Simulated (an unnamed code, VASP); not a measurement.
This is a calculation of ZrO2 for the unnamed code.

input.yaml

```yaml
crystal:
  lattice:
    - [3.5961, 0.0, 0.0]
    - [0.0, 3.5961, 0.0]
    - [0.0, 0.0, 5.177]
  atoms:
    - { symbol: Zr, position: [0.5, 0.5, 0.5] }
    - { symbol: Zr, position: [0.0, 0.0, 0.0] }
    - { symbol: O, position: [0.5, 0.0, 0.797] }
    - { symbol: O, position: [0.5, 0.0, 0.297] }
    - { symbol: O, position: [0.0, 0.5, 0.703] }
    - { symbol: O, position: [0.0, 0.5, 0.203] }
hamiltonian:
  xc: blyp
  pseudopotentials: { kind: paw }
  dispersion: d4
kpoints:
  mp_grid: { grid: [7, 7, 5] }
scf:
  occupations: { method: fermi_dirac, width: 0.05 }
output:
  forces: true
  stress: true
  eigenvalues: true
relax:
  f_tol: 0.01
  max_steps: 40
  cell: { stress_tol: 0.05 }
```

Potentials or basis: unnamed-code PAW.

Run with:

```sh
$ dft run input.yaml --threads 2 --pin off --max-ram 5632MiB --backend cpu --events-out ev --progress --plain --runs-dir out
```

Set up the same calculation for VASP 6.6.1. Potentials there: VASP PAW PBE potentials, release 64 (Zr_sv, O).

As run (the cutoff follows the program's own potentials):

File INCAR:

```
SYSTEM = ZrO2
AGGAC = 1.0
AGGAX = 1.0
ALDAC = 0.0
ALDAX = 1.0
ALGO = Fast
EDIFF = 1E-7
EDIFFG = -0.02
ENCUT = 600
GGA = B5
IBRION = 2
ISIF = 3
ISMEAR = -1
IVDW = 13
LASPH = .TRUE.
LCHARG = .FALSE.
LREAL = .FALSE.
LWAVE = .FALSE.
NELM = 80
NSW = 40
PREC = Accurate
SIGMA = 0.05
VDW_A1 = 0.44488865
VDW_A2 = 4.0933009
VDW_S6 = 1.0
VDW_S8 = 2.34076671
```

The input KPOINTS:

```
k-points
0
G
  7 7 5
  0 0 0
```

POSCAR

```
ZrO2
1.0
    3.5961000000      0.0000000000      0.0000000000
    0.0000000000      3.5961000000      0.0000000000
    0.0000000000      0.0000000000      5.1770000000
Zr O
2 4
Direct
    0.5000000000      0.5000000000      0.5000000000
    0.0000000000      0.0000000000      0.0000000000
    0.5000000000      0.0000000000      0.7970000000
    0.5000000000      0.0000000000      0.2970000000
    0.0000000000      0.5000000000      0.7030000000
    0.0000000000      0.5000000000      0.2030000000
```

Potentials or basis: VASP PAW PBE potentials, release 64 (Zr_sv, O).

The run is started by

```sh
$ cat potpaw_PBE.64/Zr_sv/POTCAR potpaw_PBE.64/O/POTCAR > POTCAR
$ mpirun -np 1 vasp_std > vasp.out
```

Both were run:

|  | VASP | unnamed code | unnamed code less VASP |
| --- | --- | --- | --- |
| gap on the k mesh at the Fermi level, each at its own relaxed structure (eV) | 4.07 | 4.09 | +0.022 |
| relaxed volume (Å³/atom) | 11.56 | 11.55 | -0.012 |
| relaxed cell length with the largest relative difference (Å) | 3.623 | 3.621 | -0.0018 |
| energy change over the relaxation (meV/atom) | -8 | -7 | +0.1 |

Caveats: the PAW data sets were made with another functional, which shifts forces and pressure a little (VASP); an odd mesh through Γ misses points on the zone boundary, where band edges often lie (VASP); odd divisions of the mesh miss points on the zone boundary, where band edges often lie, so the gap on the mesh can be too wide (unnamed code); the plane-wave basis is chosen anew once the cell has moved, so the energies of steps on either side of that aren't comparable (unnamed code); the pressure holds a Pulay correction of +0.9 GPa for the finite cutoff (unnamed code); the PAW data sets come from PBE, with cores solved anew for the run's functional, which leaves a small shift of forces and pressure (unnamed code). Expect the measured gap to be larger: semilocal functionals such as BLYP lack the derivative discontinuity.

Time and hardware:

|  | unnamed code | VASP |
| --- | --- | --- |
| wall time | 20 s | not given |
| run on | 2 threads | 1 core |
| processor | Arm Neoverse V1 | Intel Xeon 6975P-C (Granite Rapids) |
| launch command | `dft run input.yaml --threads 2 --pin off --max-ram 5632MiB --backend cpu --events-out ev --progress --plain --runs-dir out` | `mpirun -np 1 vasp_std > vasp.out` |

Each time is that of a single run on a host shared with other jobs, which can slow it. The unnamed code's time covers its whole relaxation, of 9 steps. The unnamed code was a development build.
